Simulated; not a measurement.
NiI2:

```xyz
3
Lattice="1.9460 1.1235 6.5447 -1.9460 1.1235 6.5447 0.0000 -2.2470 6.5447" Properties=species:S:1:pos:R:3 pbc="T T T"
I     0.0000    0.0000   14.7255
I     0.0000    0.0000    4.9085
Ni    0.0000    0.0000    0.0000
```

* Program: an electronic-structure code
* Task: relaxation of cell and atoms
* Functional: PBE
* Dispersion: D3(BJ)
* Potentials or basis: built-in PAW
* Cutoff: 420 eV (not typed: the program's choice for these potentials)
* k mesh: 8 × 8 × 8
* Occupations: fermi-dirac, width 0.05 eV
* Spin: collinear spin, ferromagnetic start
* Starting moments: [0.0, 0.0, 1.0] μB

At the start: volume 28.62 Å³/atom.

Question: How do energy, volume and symmetry change on relaxing?

Answer: It ends after 6 steps and the volume is 28.35 Å³/atom (-0.9 %); space group R-3m (No. 166, to 0.05 Å); moment 1.97 μB per cell.

The path:
```tsv
step	energy change (eV)	largest force (eV/Å)	volume (Å³)
1	0.0000	0.7971	85.85
2	-0.0573	0.5602	87.03
3	-0.0996	0.0535	85.67
4	-0.1003	0.0069	85.23
5	-0.1004	0.0001	85.05
6	-0.1002	0.0001	85.05
```

Final structure:
```
I Ni
1.0
     1.94994    1.12580    6.45742
    -1.94994    1.12580    6.45742
     0.00000   -2.25160    6.45742
I Ni
2 1
Direct
  0.74460 0.74460 0.74460
  0.25540 0.25540 0.25540
  0.00000 0.00000 0.00000
```

Caveat: the plane-wave basis is chosen anew once the cell has moved, so the energies of steps on either side of that aren't comparable.

Time and hardware: the PBE+D3(BJ) cell relaxation behind this (3 atoms in its input) took 2.3 min of wall time on 2 threads of Intel Xeon at 2.5 GHz (Skylake/Cascade Lake), with a peak memory of 0.6 GiB. Launch command: `dft run input.yaml --threads 2 --pin off --max-ram 5632MiB --backend cpu --events-out ev --progress --plain --runs-dir out`. The host was shared, and the program was a development build.
